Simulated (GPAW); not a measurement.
Runs of GPAW 26.7.0 on BiBrO. Symmetry: P4/nmm, No. 129, tetragonal system. Conventional cell: a = 3.916 Å, b = 3.916 Å, c = 8.077 Å, α = 90.00°, β = 90.00°, γ = 90.00°. Around Bi (site symmetry 4mm) lie 4 O at 2.32 Å. Around Br (site symmetry 4mm) lie 4 Bi at 3.18 Å and 4 O at 3.42 Å. O (site symmetry -4m2) has 4 Bi at 2.32 Å as nearest neighbours. 

```tsv
task	level	potentials or basis	cell	k mesh	cutoff (eV)	smearing	band path	band points	response ecut	response k mesh	response bands	gap on the mesh (eV)	pressure (GPa)	largest force (eV/Å)
band structure	r2SCAN	GPAW PAW data sets (gpaw-data 1.2.1), pw	as given	5 × 5 × 3	800	fermi-dirac 0.05 eV	GXMGZRAZ,XR,MA	100	-	-	-	2.57	1.6	0.11
single point	PBEsol	PAW data sets generated in the run's folder for this functional, pw	as given	7 × 7 × 4	800	fermi-dirac 0.05 eV	-	-	-	-	-	2.05	-0.2	0.14
band structure	LDA	PAW data sets generated in the run's folder for this functional, pw	as given	4 × 4 × 2	800	fermi-dirac 0.05 eV	GXMGZRAZ,XR,MA	100	-	-	-	(a)	-2.9	(c)
dielectric tensor	LDA	the program's PAW data sets (release 1.2.1) made for this functional, pw	as given	6 × 6 × 3	600	fermi-dirac 0.001 eV	-	-	80 eV	7 × 7 × 4	76	2.09	-	-
relaxation of cell and atoms	LDA	the program's PAW data sets (release 1.2.1) made for this functional, pw	relaxed	4 × 4 × 2	800	fermi-dirac 0.05 eV	-	-	-	-	-	(b)	-0.1	0.01
```

Alike in all rows: no spin polarisation.

**Question.** Fill in the values left out.

**Answer.** (a) 2.14; (b) 2.19; (c) 0.20.

Caveats: spin-orbit coupling is left out, which as a rule narrows the gap of such compounds by several tenths of an eV; an odd mesh through Γ misses points on the zone boundary, where band edges often lie (some runs); the PAW data sets were made with another functional, which shifts forces and pressure a little (some runs); the mesh misses the band edges, which the band path finds closer together (some runs); the long-wavelength limit can be off by a per cent or two (some runs); the real-space grid changes only in steps as the cell moves (some runs).

A k mesh can miss the band edges, and the runs leave out spin-orbit coupling on Bi, Br.

Not every run made on this cell is shown here.

Timing: 5 timed runs behind this (inputs of 6 atoms) took 6.2 to 15 min of wall time each (median 9.8 min), on one thread of various Arm Neoverse and Intel Xeon processors. For example: LDA band structure, 6.2 min; PBEsol single point, 6.7 min; r2SCAN band structure, 14 min; LDA cell relaxation, 15 min. The times give a sense of scale, and aren't a controlled comparison. The hosts were shared, so the times are rough.
